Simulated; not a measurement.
**CdS (Greenockite): gaps at several levels of theory**

Aim: the gap, band edges and levels at named points of CdS (Greenockite).

Program: the unnamed code. Level of theory: DFT PBEsol, scalar-relativistic, plane waves, PAW. These are calculated values, not measurements.

That is the level of the relaxation; later steps name their own.

1 further run of the same task is left out (set aside as unsound or not needed).

**The experiment to reproduce.**

From “Isotope dependence of band-gap energy”, 2008, arxiv:0807.2152, for a bulk crystal of CdS: band gap 2.5809 ± 0.0002 eV.

The results are compared with them further down.

**1. The system as given**

Symmetry: P6_3mc, No. 186, hexagonal system. The conventional cell has a = 4.124 Å, b = 4.124 Å, c = 6.710 Å, α = 90.00°, β = 90.00°, γ = 120.00°. Cd (site symmetry 3m) has 4 S at 2.52 to 2.53 Å as nearest neighbours. S (site symmetry 3m) is surrounded by 4 Cd at 2.52 to 2.53 Å.

Coordinates:

```xyz
4
Lattice="4.1238 0.0000 0.0000 -2.0619 3.5713 0.0000 0.0000 0.0000 6.7095" Properties=species:S:1:pos:R:3 pbc="T T T"
Cd    0.0000    2.3809   -0.0051
Cd    2.0619    1.1904    3.3497
S     0.0000    2.3809    2.5212
S     2.0619    1.1904    5.8759
```

It is the result of an earlier relaxation at this level (volume 24.70 Å³/atom; gap on the mesh: 1.09 eV).

**2. Band edges over the whole zone**

Contents of input.yaml:

```yaml
crystal:
  lattice:
    - [4.1238232174, 0.0, 0.0]
    - [-2.0619116087, 3.571335667, 0.0]
    - [0.0, 0.0, 6.7095013032]
  atoms:
    - { symbol: Cd, position: [0.3333333333, 0.6666666667, -0.0007597451] }
    - { symbol: Cd, position: [0.6666666667, 0.3333333333, 0.4992402549] }
    - { symbol: S, position: [0.3333333333, 0.6666666667, 0.3757597451] }
    - { symbol: S, position: [0.6666666667, 0.3333333333, 0.8757597451] }
basis:
  ecutwfc: 420
kpoints:
  mp_grid: { grid: [9, 9, 4] }
  band_path: { path: [VBM, CBM], npoints: 2 }
hamiltonian:
  xc: pbesol
scf:
  occupations: { method: gaussian, width: 0.02 }
output:
  forces: true
  stress: true
  eigenvalues: true
```

On the command line:

```sh
$ dft run input.yaml --threads 4 --pin off --max-ram 10240MiB --backend cpu --events-out ev --progress --plain --runs-dir out
```

Log, cut to the lines that bear on the results:

```text
Warning: RAYON_NUM_THREADS=4 ignored (pool sized by the plan → 4); use --threads N
[...]
Pseudopotentials: kind: paw
Pseudopotential: Cd, paw, valence charge 20, recommended cutoff 420 eV (normal), Cd.paw
Pseudopotential: S, paw, valence charge 6, recommended cutoff 420 eV (normal), S.paw
Functional definition: PBEsol
[...]
Crystal: 4 atoms, lattice volume = 98.815 Å³
Basis set: ecut = 420 eV, 1943 PW (Γ), exchange–correlation on 60×60×90 points (8 copies of the dense FFT grid, shifted against one another)
Bands: 32, of which v1, the nominal top of the filled ones, is band 26 counted from 1 (25 counted from 0)
Symmetry: 12 space group operations
Space group: P63mc (ITA 186), of the structure as read, at distance tolerance 4.6e-5 Å
k-points: 36 of 324 (time reversal used)
[...]
SCF iter   1: F=—  HF=-18140.463247 eV  |F-HF|=—  |Δ(HF+E_count)|=         —  Δρ=5.21e-3  dr2=3.61e-2  ethr=1.77e-3  ⟨swp⟩=6.2  Hψ=4731  notcnv=0
[...]
SCF iter   7: F=-18140.452978 eV  HF=-18140.452978 eV  |F-HF|=3.37e-8  |Δ(HF+E_count)|=   6.36e-7  Δρ=3.09e-6  dr2=1.34e-8  ethr=1.92e-10  ⟨swp⟩=8.2  Hψ=5098  notcnv=0
[...]
NSCF: frozen V_eff on 28 k-points
NSCF: frozen V_eff on 28 k-points
NSCF: frozen V_eff on 9 k-points
NSCF: frozen V_eff on 3 k-points
NSCF: frozen V_eff on 3 k-points
NSCF: frozen V_eff on 3 k-points
NSCF: frozen V_eff on 3 k-points
NSCF: frozen V_eff on 3 k-points
NSCF: frozen V_eff on 3 k-points
SCF converged after 7 iterations
Free energy (F): -18140.452978 eV
[...]
E sigma→0 (E₀):  -18140.452978 eV
Fermi energy:    7.408164 eV
[...]
--- Forces (eV/Å), atoms counted from 1 ---
  atom   1  Cd    -0.00000000    -0.00000000    -0.00109216
  atom   2  Cd     0.00000000     0.00000000    -0.00109216
  atom   3  S     -0.00000000    -0.00000000     0.00110588
  atom   4  S      0.00000000     0.00000000     0.00110588
[...]
--- Stress (GPa, compression-positive) ---
        0.000788       0.000000       0.000000
        0.000000       0.000788       0.000000
        0.000000       0.000000       0.010510
  P = ⅓ Tr σ = 0.0040 GPa (0.040 kbar)
--- Band table (eV; the first three rows and the last of 36) ---
[...]
```

It took 4.6 s on 4 threads of Arm Neoverse V2, shared host; peak memory 0.4 GiB.

**3. Levels with PBEsol on the hybrid's mesh**

Edit input.yaml of step 2 so:

```diff
@@ -13,4 +13,12 @@
 kpoints:
-  mp_grid: { grid: [9, 9, 4] }
-  band_path: { path: [VBM, CBM], npoints: 2 }
+  mp_grid: { grid: [6, 6, 4] }
+  band_path:
+    path:
+      - [0.0, 0.0, 0.0]
+      - [0.5, 0.0, 0.0]
+      - [0.3333333333, 0.3333333333, 0.0]
+      - [0.0, 0.0, 0.5]
+      - [0.5, 0.0, 0.5]
+      - [0.3333333333, 0.3333333333, 0.5]
+    npoints: 1
 hamiltonian:
@@ -19,2 +27,3 @@
   occupations: { method: gaussian, width: 0.02 }
+  n_extra_bands: 5
 output:
```

On the command line:

```sh
$ dft run input.yaml --threads 4 --pin off --max-ram 10240MiB --backend cpu --events-out ev --progress --plain --runs-dir out
```

Log:

```text
Warning: RAYON_NUM_THREADS=4 ignored (pool sized by the plan → 4); use --threads N
scf.n_extra_bands = 5 over 26 filled bands (N_el = 52.0): the run solves 31 bands
Engine: dft, aarch64-unknown-linux-gnu
[... 4 set-up lines as earlier in the session ...]
  exchange = pbesol_x
  correlation = pbesol_c
Crystal: 4 atoms, lattice volume = 98.815 Å³
Basis set: ecut = 420 eV, 1943 PW (Γ), exchange–correlation on 60×60×90 points (8 copies of the dense FFT grid, shifted against one another)
Bands: 31, of which v1, the nominal top of the filled ones, is band 26 counted from 1 (25 counted from 0)
[... 2 set-up lines as earlier in the session ...]
k-points: 21 of 144 (time reversal used)
Non-local potential: Cd, projectors of the file, l = 0: 3, l = 1: 2, l = 2: 2, l = 3: 1
Non-local potential: S, projectors of the file, l = 0: 2, l = 1: 2, l = 2: 2
PAW form: soft (Blöchl's): semilocal exchange-correlation on the pseudo side does not see the compensation charge
PAW frozen core: Cd, regenerated for the run's functional, and the local potential with it (the file was generated under x = pbe(κ = 0.804, μ = 0.2195149727645171), c = pbe(β = 0.06672455060314922))
PAW frozen core: S, regenerated for the run's functional, and the local potential with it (the file was generated under x = pbe(κ = 0.804, μ = 0.2195149727645171), c = pbe(β = 0.06672455060314922))
PAW one-centre angular grid: Cd, 590 points (default); XC on 64 Gauss nodes
PAW one-centre angular grid: S, 110 points (default); XC on 64 Gauss nodes
Initial density: superposition of atomic densities (neutral atoms: chi_scale 0, normalization atom), corrected by the library's trained network
Initial wavefunctions: pseudopotential atomic-orbital guess
Functional: x = pbesol(κ = 0.804, μ = 0.12345679012345678), c = pbesol(β = 0.046)
SCF iter   1: F=—  HF=-18140.460419 eV  |F-HF|=—  |Δ(HF+E_count)|=         —  Δρ=5.17e-3  dr2=3.53e-2  ethr=1.77e-3  ⟨swp⟩=6.2  Hψ=2650  notcnv=0
preconditioner: auto → Resta (q_TF=auto, 2.451 Å⁻¹)  ε∞=5.0  [insulator: Δε(μ)=1.026 eV  Ē_g=11.202 eV  σ=0.020 eV  W_gap=1.00  n_scr=22 (ndim 8)  ℏωp=22.4 eV  f_vac=0.125  D(μ)=0.00/eV (n_scr^D=0)  ε∞_Penn≈5.0]
SCF iter   2: F=—  HF=-18140.451901 eV  |F-HF|=—  |Δ(HF+E_count)|=   8.52e-3  Δρ=2.00e-3  dr2=6.29e-3  ethr=6.80e-5  ⟨swp⟩=2.9  Hψ=1245  notcnv=0  defer=21
SCF iter   3: F=—  HF=-18140.450288 eV  |F-HF|=—  |Δ(HF+E_count)|=   1.61e-3  Δρ=4.66e-4  dr2=2.57e-4  ethr=1.21e-5  ⟨swp⟩=2.0  Hψ=1061  notcnv=0  defer=21
SCF iter   4: F=—  HF=-18140.450350 eV  |F-HF|=—  |Δ(HF+E_count)|=   6.25e-5  Δρ=2.02e-4  dr2=5.77e-5  ethr=4.94e-7  ⟨swp⟩=2.6  Hψ=988  notcnv=0  defer=21
SCF iter   5: F=—  HF=-18140.450394 eV  |F-HF|=—  |Δ(HF+E_count)|=   4.36e-5  Δρ=5.10e-5  dr2=3.56e-6  ethr=1.11e-7  ⟨swp⟩=2.5  Hψ=1074  notcnv=0  defer=21
SCF iter   6: F=—  HF=-18140.450401 eV  |F-HF|=—  |Δ(HF+E_count)|=   7.17e-6  Δρ=1.39e-5  dr2=2.71e-7  ethr=6.86e-9  ⟨swp⟩=2.0  Hψ=1008  notcnv=0  defer=21
SCF iter   7: F=-18140.450402 eV  HF=-18140.450402 eV  |F-HF|=3.52e-8  |Δ(HF+E_count)|=   6.57e-7  Δρ=3.16e-6  dr2=1.42e-8  ethr=1.92e-10  ⟨swp⟩=8.1  Hψ=2918  notcnv=0
SCF 1 converged in 7 iterations: F = -18140.450402 eV  dr2 = 1.42e-8
NSCF: frozen V_eff on 6 k-points
SCF converged after 7 iterations
Free energy (F): -18140.450402 eV
Harris-Foulkes:  -18140.450402 eV  (|F-HF|=3.52e-8)
Internal energy: -18140.450402 eV  (E = F + TS)
E sigma→0 (E₀):  -18140.450402 eV
Fermi energy:    7.409275 eV
--- Per-component energies (eV) ---
  E_band       = -1015.355880
  E_kinetic    = 1222.755081
  E_local      = -8023.258594  (includes V_loc(G=0)·N_el)
  E_nonlocal   = 130.864433
  E_hartree    = 3679.980081
  E_xc         = -542.566209
  E_vxc        = -616.037720  (∫ρ·V_xc dr)
  E_paw        = -9196.466082  (= ΣΔE_a)
  E_vpaw       = -1089.639752  (= ΣTr[D̂ρ^β])
  E_aug_tail   = 0.000029  (compensation charges beyond the density's cutoff)
  E_ewald      = -5412.566958
  E_core_change = 0.807818  (= ΣΔE_core)
  E_smearing   = -0.000000  (= −TS)
  E_closure    = 0.000000  (closes the sum)
  Σ components = -18140.450402   (vs F -18140.450402, Δ=0.00e0)
--- Forces (eV/Å), atoms counted from 1 ---
  atom   1  Cd     0.00000000    -0.00000000    -0.00000869
  atom   2  Cd     0.00000000     0.00000000    -0.00000869
  atom   3  S     -0.00000000    -0.00000000     0.00002147
  atom   4  S      0.00000000     0.00000000     0.00002147
  max |Σ_I F_I| component: 2.56e-5 eV/Å
--- Stress (GPa, compression-positive) ---
        0.013003       0.000000       0.000000
       -0.000000       0.013003      -0.000000
        0.000000       0.000000       0.000256
  P = ⅓ Tr σ = 0.0088 GPa (0.088 kbar)
--- Band table (eV; the first three rows and the last of 21) ---
  k-point 0: bands = ["-94.3371", "-94.3371", "-55.4400", "-55.4398", "-55.4398", "-55.4397", "-55.4397", "-55.4393", "-5.5454", "-5.0940", "-0.8574", "-0.8501", "-0.8501", "-0.7636", "-0.7636", "-0.4193", "-0.4193", "-0.3236", "-0.3236", "0.0236", "2.3806", "6.0850", "6.0850", "6.8144", "6.8631", "6.8631", "7.9552", "9.5414", "13.2219", "13.2219", "13.5137"]
  k-point 1: bands = ["-94.3371", "-94.3371", "-55.4398", "-55.4398", "-55.4398", "-55.4397", "-55.4397", "-55.4394", "-5.4779", "-5.1577", "-0.8409", "-0.8409", "-0.8128", "-0.7799", "-0.7799", "-0.4022", "-0.4022", "-0.3345", "-0.3345", "-0.2634", "3.0194", "5.7840", "6.1922", "6.1922", "6.7417", "6.7417", "8.8702", "9.6186", "13.0217", "13.2905", "13.2905"]
  k-point 2: bands = ["-94.3371", "-94.3371", "-55.4398", "-55.4398", "-55.4398", "-55.4398", "-55.4396", "-55.4396", "-5.3160", "-5.3160", "-0.8139", "-0.8139", "-0.8139", "-0.8139", "-0.6325", "-0.6325", "-0.3653", "-0.3653", "-0.3653", "-0.3653", "4.3363", "4.3363", "6.4599", "6.4599", "6.4599", "6.4599", "9.6176", "9.6176", "12.9047", "12.9047", "13.5698"]
  k-point 20: bands = ["-94.3371", "-94.3371", "-55.4402", "-55.4402", "-55.4401", "-55.4401", "-55.4395", "-55.4395", "-4.9890", "-4.9890", "-0.6623", "-0.6623", "-0.6444", "-0.6444", "-0.4144", "-0.4144", "-0.4038", "-0.4038", "0.1863", "0.1863", "2.7480", "2.7480", "4.3541", "4.3541", "5.7107", "5.7107", "11.1655", "11.1655", "12.8204", "12.8204", "13.2551"]
```

Run time: 1.6 s. Hardware: 4 threads of Arm Neoverse V2, shared host; peak memory 0.37 GiB.

Levels at named points, in eV from the top of the last band filled by count:

```csv
point,band 24,band 25,band 26,band 27,band 28,band 29
Γ,-0.05,0.00,0.00,1.09,2.68,6.36
M,-1.93,-1.34,-0.78,3.63,3.76,4.97
K,-1.91,-1.91,-1.70,4.49,5.07,5.07
A,-0.40,-0.40,-0.40,2.75,2.75,6.04
L,-1.39,-1.37,-1.37,3.36,3.36,5.26
H,-2.51,-1.15,-1.15,4.30,4.30,5.96
```

**4. The run at HSE06**

Edit input.yaml of step 3 so:

```diff
@@ -24,9 +24,7 @@
 hamiltonian:
-  xc: pbesol
+  xc: hse06
 scf:
-  occupations: { method: gaussian, width: 0.02 }
+  occupations: { method: fixed }
   n_extra_bands: 5
 output:
-  forces: true
-  stress: true
   eigenvalues: true
```

On the command line:

```sh
$ dft run input.yaml --threads 4 --pin off --max-ram 10240MiB --backend cpu --events-out ev --progress --plain --runs-dir out
```

Log:

```text
Warning: RAYON_NUM_THREADS=4 ignored (pool sized by the plan → 4); use --threads N
scf.n_extra_bands = 5 over 26 filled bands (N_el = 52.0): the run solves 31 bands
[... 4 set-up lines as earlier in the session ...]
Functional definition: HSE06
  parameter a = 0.25
  parameter omega = 0.11/bohr
  exchange = pbe_x - a*pbe_x_sr(omega) + a*exact_x_sr(omega)
  correlation = pbe_c
davidson cushion auto → on  (no smearing: the cushion is to keep the highest requested band from converging to the state above it; pin scf.eigensolver.cushion to override)
Crystal: 4 atoms, lattice volume = 98.815 Å³
Basis set: ecut = 420 eV, 1943 PW (Γ)
Bands: 31, of which v1, the nominal top of the filled ones, is band 26 counted from 1 (25 counted from 0)
[... 2 set-up lines as earlier in the session ...]
k-points: 21 of 144 (time reversal used)
[... 9 set-up lines as earlier in the session ...]
Functional: x = pbe(κ = 0.804, μ = 0.2195149727645171), c = pbe(β = 0.06672455060314922), warm-up for x = pbe(κ = 0.804, μ = 0.2195149727645171) + 0.25 (exact − pbe) at short range (hse, ω = 0.20786987370883472 Å⁻¹), c = pbe(β = 0.06672455060314922); HSE06 as pw.x's `hse` composes it (authors' and Libxc's form: `xc: wpbeh`)
SCF iter   1: F=—  HF=-18315.604591 eV  |F-HF|=—  |Δ(HF+E_count)|=         —  Δρ=9.60e-4  dr2=9.84e-4  ethr=1.77e-3  ⟨swp⟩=9.4  Hψ=3097  notcnv=0
preconditioner: auto → none  [insulator: Δε(μ)=1.222 eV  Ē_g=11.337 eV  n_scr=22 (ndim 8)  ℏωp=22.4 eV  f_vac=0.125]
iter 2 solved again at ethr=3.53e-8 eV; its pass at ethr=1.89e-6 eV (dr2=1.83e-5 eV) is discarded
SCF iter   2: F=-18315.605151 eV  HF=-18315.605056 eV  |F-HF|=9.42e-5  |Δ(HF+E_count)|=   4.65e-4  Δρ=2.00e-4  dr2=1.83e-5  ethr=3.53e-8  ⟨swp⟩=3.0  Hψ=3847  notcnv=0
SCF 1 stopped early in 2 iterations: F = -18315.605151 eV  dr2 = 1.83e-5
Initial density: handed on by an earlier stage of this run
Initial wavefunctions: those handed on with the density
Functional: x = pbe(κ = 0.804, μ = 0.2195149727645171) + 0.25 (exact − pbe) at short range (hse, ω = 0.20786987370883472 Å⁻¹), c = pbe(β = 0.06672455060314922); HSE06 as pw.x's `hse` composes it (authors' and Libxc's form: `xc: wpbeh`)
Exchange kernel: α = 0.2500, screened, ω = 0.2079 Å⁻¹, Wigner–Seitz truncation, v(0) = 1046.8277 eV·Å³, q-mesh 6×6×4, nearest image of the exchange supercell L = 24.74 Å, pair-density grid 20×20×30, without the augmentation charges, whose exchange is taken in its separable form by FFT convolution over the k-point mesh (sized by the pseudopotential files, 24×24×45 at the most), smooth part of the exact exchange by density-matrix convolution
Frozen-core exchange: fock
SCF iter   1: F=—  HF=-18324.375236 eV  |F-HF|=—  |Δ(HF+E_count)|=         —  Δρ=6.68e-3  dr2=3.47e-2  ethr=3.52e-7  ⟨swp⟩=7.2  Hψ=3610  notcnv=0
preconditioner: auto → none  [insulator: Δε(μ)=2.217 eV  Ē_g=13.338 eV  n_scr=22 (ndim 8)  ℏωp=22.4 eV  f_vac=0.124]
SCF iter   2: F=—  HF=-18324.366189 eV  |F-HF|=—  |Δ(HF+E_count)|=   9.05e-3  Δρ=2.42e-3  dr2=3.91e-3  ethr=3.52e-7  ⟨swp⟩=4.9  Hψ=2615  notcnv=0
SCF iter   3: F=—  HF=-18324.379772 eV  |F-HF|=—  |Δ(HF+E_count)|=   1.36e-2  Δρ=1.66e-3  dr2=1.79e-3  ethr=3.52e-7  ⟨swp⟩=4.7  Hψ=2564  notcnv=0
SCF iter   4: F=—  HF=-18324.379405 eV  |F-HF|=—  |Δ(HF+E_count)|=   3.67e-4  Δρ=4.55e-4  dr2=1.38e-4  ethr=3.52e-7  ⟨swp⟩=3.0  Hψ=2059  notcnv=0
SCF iter   5: F=—  HF=-18324.379635 eV  |F-HF|=—  |Δ(HF+E_count)|=   2.30e-4  Δρ=2.05e-4  dr2=3.34e-5  ethr=2.19e-7  ⟨swp⟩=3.9  Hψ=1719  notcnv=0
SCF iter   6: F=-18324.379627 eV  HF=-18324.379627 eV  |F-HF|=1.03e-7  |Δ(HF+E_count)|=   7.99e-6  Δρ=2.47e-5  dr2=2.00e-6  ethr=6.10e-8  ⟨swp⟩=3.0  Hψ=1758  notcnv=0
SCF 2 stopped early in 6 iterations: F = -18324.379627 eV  dr2 = 2.00e-6
hybrid outer 1: dexx = +1.630e-2 eV, tail = 4.97e-5 eV
Exchange kernel: α = 0.2500, screened, ω = 0.2079 Å⁻¹, Wigner–Seitz truncation, v(0) = 1046.8277 eV·Å³, q-mesh 6×6×4, nearest image of the exchange supercell L = 24.74 Å, pair-density grid 20×20×30, without the augmentation charges, whose exchange is taken in its separable form by FFT convolution over the k-point mesh (sized by the pseudopotential files, 24×24×45 at the most), smooth part of the exact exchange by density-matrix convolution
Frozen-core exchange: fock
SCF iter   1: F=—  HF=-18324.379685 eV  |F-HF|=—  |Δ(HF+E_count)|=         —  Δρ=4.86e-5  dr2=6.17e-7  ethr=4.78e-7  ⟨swp⟩=3.0  Hψ=1586  notcnv=0
preconditioner: auto → none  [insulator: Δε(μ)=2.261 eV  Ē_g=13.278 eV  n_scr=22 (ndim 8)  ℏωp=22.4 eV  f_vac=0.129]
SCF iter   2: F=—  HF=-18324.379685 eV  |F-HF|=—  |Δ(HF+E_count)|=   3.86e-8  Δρ=1.69e-5  dr2=1.60e-7  ethr=1.12e-9  ⟨swp⟩=4.0  Hψ=2116  notcnv=0
SCF iter   3: F=-18324.379685 eV  HF=-18324.379685 eV  |F-HF|=1.31e-8  |Δ(HF+E_count)|=   2.67e-8  Δρ=4.40e-6  dr2=3.92e-8  ethr=2.44e-10  ⟨swp⟩=3.0  Hψ=1931  notcnv=0
SCF 3 converged in 3 iterations: F = -18324.379685 eV  dr2 = 3.92e-8
hybrid outer 2: dexx = +4.089e-7 eV, tail = 1.22e-7 eV, Δε = 2.63e-3 eV (about 1.54e-4 eV left of the loop's levels)
NSCF: frozen V_eff on 6 k-points
hybrid SCF converged: 2 outer / 9 inner (+2 warm-up), last move |dexx| = 4.09e-7 eV, tail = 1.22e-7 eV
Stability not checked: this state was not tested for a lower state beside it, because the functional holds exact exchange (a hybrid, or Hartree-Fock), whose exchange loop this test does not read (fock_operator; see scf.lower_state_search)
Free energy (F): -18324.379685 eV
Frozen-core exchange: fock
Harris-Foulkes:  -18324.379686 eV  (|F-HF|=1.31e-8)
Internal energy: -18324.379685 eV  (E = F + TS)
E sigma→0 (E₀):  -18324.379685 eV
Fermi energy:    6.320459 eV
--- Per-component energies (eV) ---
  E_band       = -1137.789025
  E_kinetic    = 1225.952093
  E_local      = -8030.102240  (includes V_loc(G=0)·N_el)
  E_nonlocal   = 125.711890
  E_hartree    = 3694.422921
  E_xc         = -438.156403
  E_vxc        = -491.582819  (∫ρ·V_xc dr)
  E_exx        = -199.406595  (= α·E_x^exact, valence–valence)
  E_paw        = -9288.843717  (= ΣΔE_a)
  E_vpaw       = -957.814455  (= ΣTr[D̂ρ^β])
  E_aug_tail   = 0.000032  (compensation charges beyond the density's cutoff)
  E_ewald      = -5412.566958
  E_core_change = -1.390708  (= ΣΔE_core)
  E_smearing   = -0.000000  (= −TS)
  E_closure    = -0.000000  (closes the sum)
  Σ components = -18324.379685   (vs F -18324.379685, Δ=0.00e0)
--- Band table (eV; the first three rows and the last of 21) ---
  k-point 0: bands = ["-100.0007", "-100.0007", "-59.7345", "-59.7345", "-59.7344", "-59.7344", "-59.7343", "-59.7340", "-7.2638", "-6.8032", "-2.5562", "-2.5482", "-2.5482", "-2.4605", "-2.4605", "-2.1165", "-2.1165", "-2.0279", "-2.0279", "-1.6345", "1.6215", "5.4974", "5.4974", "6.2751", "6.3205", "6.3205", "8.5818", "10.2202", "13.9578", "13.9578", "14.2673"]
  k-point 1: bands = ["-100.0006", "-100.0006", "-59.7344", "-59.7344", "-59.7344", "-59.7344", "-59.7342", "-59.7340", "-7.1936", "-6.8666", "-2.5386", "-2.5386", "-2.5009", "-2.4767", "-2.4767", "-2.1008", "-2.1008", "-2.0379", "-2.0379", "-1.9063", "2.2786", "5.3009", "5.6114", "5.6114", "6.1928", "6.1928", "9.4300", "10.3011", "13.7620", "14.0216", "14.0216"]
  k-point 2: bands = ["-100.0007", "-100.0007", "-59.7344", "-59.7344", "-59.7344", "-59.7344", "-59.7341", "-59.7341", "-7.0268", "-7.0268", "-2.5108", "-2.5108", "-2.5108", "-2.5108", "-2.2939", "-2.2939", "-2.0667", "-2.0667", "-2.0667", "-2.0667", "3.7110", "3.7110", "5.8953", "5.8953", "5.8953", "5.8953", "10.2761", "10.2761", "13.6383", "13.6383", "14.3078"]
  k-point 20: bands = ["-100.0007", "-100.0007", "-59.7347", "-59.7347", "-59.7343", "-59.7343", "-59.7341", "-59.7341", "-6.6965", "-6.6965", "-2.3586", "-2.3586", "-2.3418", "-2.3418", "-2.1094", "-2.1094", "-2.1021", "-2.1021", "-1.4629", "-1.4629", "2.0226", "2.0226", "3.6845", "3.6845", "5.1067", "5.1067", "11.8852", "11.8852", "13.4439", "13.4439", "14.0850"]
```

Wall time 51 s (4 threads of Arm Neoverse V2, shared host); peak memory 2.7 GiB.

Levels at named points, in eV from the top of the last band filled by count:

```csv
point,band 24,band 25,band 26,band 27,band 28,band 29
Γ,-0.05,0.00,0.00,2.26,3.90,7.64
M,-2.03,-1.40,-0.82,4.88,4.93,6.08
K,-2.00,-2.00,-1.79,5.56,6.44,6.44
A,-0.43,-0.43,-0.43,3.96,3.96,7.32
L,-1.46,-1.43,-1.43,4.52,4.52,6.50
H,-2.64,-1.21,-1.21,5.56,5.56,7.12
```

**5. The ladder**

```csv
level,k mesh,gap (eV),least direct gap (eV),top at,bottom at,CPU time (s)
PBEsol on the hybrid's mesh,6×6×4,1.09,1.09,Γ,Γ,5.7
HSE06,6×6×4,2.26,2.26,Γ,Γ,180
```

Gaps are by band count over the mesh and the named points; a gap of 0 means that the bands overlap or touch.

**6. Summary of results**

```
  quantity            value
gap, HSE06  2.26 eV, direct
```

**Reading.** At HSE06 the gap is 2.26 eV, from Γ to Γ. Measured gap of CdS: 2.5809 eV (quoted in “Isotope dependence of band-gap energy”, 2008, arxiv:0807.2152). This calculation gives 2.26 eV (-0.32 eV). 2 values of this kind are on record in papers (2.44 to 2.5809 eV); this one was drawn at random among those near their median, those with a stated uncertainty first. That is HSE06, the nearest rung, at the geometry relaxed with PBEsol, without temperature or excitons.
